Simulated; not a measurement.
# SnS: computed DOS

```yaml
crystal:
  lattice:
    - [0.00000, 2.90000, 2.90000]
    - [2.90000, 0.00000, 2.90000]
    - [2.90000, 2.90000, 0.00000]
  atoms:
    - { symbol: Sn, position: [0.50000, 0.50000, 0.50000] }
    - { symbol: S, position: [0.00000, 0.00000, 0.00000] }
```

The cell is COD entry 1537798, as deposited and not checked against the literature; nothing was relaxed.

Spin–orbit coupling is left out, though it moves levels of the heavy atoms by tenths of an eV or more.

These are results of DFT, PBE, all-electron LAPW, scalar-relativistic, not measurements.

Sampling and basis: a Γ-centred 9×9×9 k mesh, Fermi–Dirac smearing of 0.03 eV, basis error target 0.5 meV/atom, no spin polarisation.

States per eV and cell, averaged over 0.4 eV, from -8.6 to 0.8 eV, with energies (bin centres) from the Fermi level; empty bins are left out. 

```json
{"E (eV)": "-8.5", "total": "0.12"}
{"E (eV)": "-8.1", "total": "0.83"}
{"E (eV)": "-7.7", "total": "1.63"}
{"E (eV)": "-7.3", "total": "1.31"}
{"E (eV)": "-6.9", "total": "0.70"}
{"E (eV)": "-6.5", "total": "0.25"}
{"E (eV)": "-6.1", "total": "0.11"}
{"E (eV)": "-5.7", "total": "0.34"}
{"E (eV)": "-5.3", "total": "0.63"}
{"E (eV)": "-4.9", "total": "0.89"}
{"E (eV)": "-4.5", "total": "1.18"}
{"E (eV)": "-4.1", "total": "1.75"}
{"E (eV)": "-3.7", "total": "1.76"}
{"E (eV)": "-3.3", "total": "1.92"}
{"E (eV)": "-2.9", "total": "2.01"}
{"E (eV)": "-2.5", "total": "0.61"}
{"E (eV)": "-2.1", "total": "0.60"}
{"E (eV)": "-1.7", "total": "1.02"}
{"E (eV)": "-1.3", "total": "1.26"}
{"E (eV)": "-0.9", "total": "0.82"}
{"E (eV)": "-0.5", "total": "0.24"}
{"E (eV)": "0.3", "total": "0.10"}
{"E (eV)": "0.7", "total": "0.61"}
```

Timing: the run behind this (2 atoms in its input) needed 8.6 s of wall time on one thread (processor not recorded). The program was a development build.
